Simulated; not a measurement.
## Li: pressure against volume scale

Results calculated with an electronic-structure code, not measured. Periodic Kohn-Sham DFT of a crystal at fixed atoms, scaled to volume_scale times the given cell; pressure positive in compression, energy less spherical unpolarised free atoms, largest_vzz the field gradient of largest size among the nuclei.

The cell before it is scaled or strained (space group P6_3/mmc, No. 194):
```
cell vectors (Å)
   3.1110     0.0000     0.0000
  -1.5555     2.6942     0.0000
   0.0000     0.0000     5.0930
atoms (fractions of the cell vectors)
Li  0.33333  0.66667  0.25000
Li  0.66667  0.33333  0.75000
```

Settings of every row: method frozen-core PAW; functional PBE; relativity scalar; k mesh 15x15x8; filling fermi-dirac; smearing width 0.08 eV; wave cutoff 420 eV; paw set soft_2.

Atom start moment: 0 on all atoms.

```csv
row,volume scale,V (Å³/atom),pressure (GPa)
1,0.94,20.063,0.121
2,0.9405,20.074,0.113
3,0.96,20.49,-0.168
4,0.98,20.917,-0.432
5,0.99,21.13,-0.555
6,1,21.344,-0.673
7,1.01,21.557,?
8,1.02,21.771,-0.893
9,1.04,22.198,-1.095
```

Question: what pressure should row 7 give?

Worked fit of pressure. Take u = (V_r/V)^(2/3) − 1 with V_r = 21.023 Å³ an atom, which is twice the finite (Eulerian) strain; such expansions in the strain, on which the Birch-Murnaghan equation of state is built, carry the rest volume and the bulk modulus. The shown rows have u = 0.03165, 0.03127, 0.01727, 0.00338, -0.00338, -0.01005, -0.02304, -0.03561. Least squares give pressure = −0.4938 + 18.222 × u + 37.84 × u² GPa; a straight line predicts inner rows, each left out in turn, worse (root mean square 0.019 against 0.00034 GPa). The rows lie off it by 0.000, 0.000, 0.000, 0.000, 0.000, 0.000, 0.001, 0.000. The pressure vanishes at u = 0.0257, or V = 20.24 Å³ an atom, and there the bulk modulus at fixed shape and fractions is B = −V dP/dV = (2/3)(1 + u) dP/du = 13.8 GPa. Letting shape and atoms relax would as a rule lower it, by much in layered, chain or molecular crystals. The withheld row has u = -0.01658, so the fit gives −0.4938 + 18.222 × (-0.01658) + 37.84 × (-0.01658)² = -0.786 GPa.

The calculation gave -0.786 GPa. The fit meets it to the printed digit.

Timing: 9 timed runs behind this (inputs of 2 atoms) needed 2 to 65 s of wall time each (median 2.5 s), on one thread of Arm Neoverse V2 (where recorded). Some hosts were shared, and the program was a development build.
